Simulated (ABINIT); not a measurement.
Runs of ABINIT 10.8.3 (patched build) on YSi. The structure is orthorhombic, space group Cmcm (No. 63). Conventional cell: a = 4.287 Å, b = 10.568 Å, c = 3.834 Å, α = 90.00°, β = 90.00°, γ = 90.00°. Around Y (site symmetry m2m) lie 7 Si at 2.96 to 3.13 Å. Around Si (site symmetry m2m) lie 2 Si at 2.49 Å. The cell is a database's computed one.

```csv
task,level,potentials or basis,k mesh,cutoff (eV),fine-grid cutoff,mesh quality,gap on the mesh (eV),pressure (GPa),largest force (eV/Å)
band structure,BLYP,JTH PAW PBE v2.0,7 × 7 × 7,435,870.764 eV,not flagged,none,3.4,0.22
band structure,RPBE,JTH PAW PBE v2.0,7 × 7 × 7,435,870.764 eV,not flagged,none,1.8,(b)
single point,r2SCAN,JTH PAW PBE v2.0,4 × 4 × 4,517,1034.03 eV,coarse,none,0.8,0.08
single point,LDA,JTH PAW LDA v2.0,3 × 3 × 3,408,816.342 eV,coarse,none,-,(c)
single point,LDA,JTH PAW LDA v2.0,4 × 4 × 4,408,816.342 eV,coarse,none,-,0.13
band structure,PW91,JTH PAW PBE v2.0,7 × 7 × 7,435,870.764 eV,not flagged,none,-0.1,0.08
single point,PBE,JTH PAW PBE v2.0,6 × 6 × 6,435,870.764 eV,not flagged,none,-0.1,(a)
single point,LDA,JTH PAW LDA v2.0,9 × 9 × 9,408,816.342 eV,not flagged,none,-,0.06
```

Alike in all rows: no spin polarisation; cell as given; smearing fermi-dirac 0.05 eV.

Question: Fill in the values left out.

Answer: (a) 0.05; (b) 0.04; (c) 0.12.

Caveats: some runs use coarse meshes; the PAW data sets were made with another functional, which shifts forces and pressure a little (some runs).

A k mesh can miss the band edges, and the runs leave out spin-orbit coupling on Y.

A gap of «none» marks a metal or a gap under the smearing width.

Wall times with 4 atoms in the input: LDA single point (3 runs), 14 s to 3.2 min each; PBE single point, 1.8 min; r2SCAN single point, 6.7 min; RPBE band structure, 7.5 min; PW91 band structure, 8.6 min; BLYP band structure, 9.2 min. They ran on one thread of Arm Neoverse V1. Launch command: `abinit run.abi > log 2>&1`. This isn't a like-for-like benchmark. The hosts were shared with other jobs.
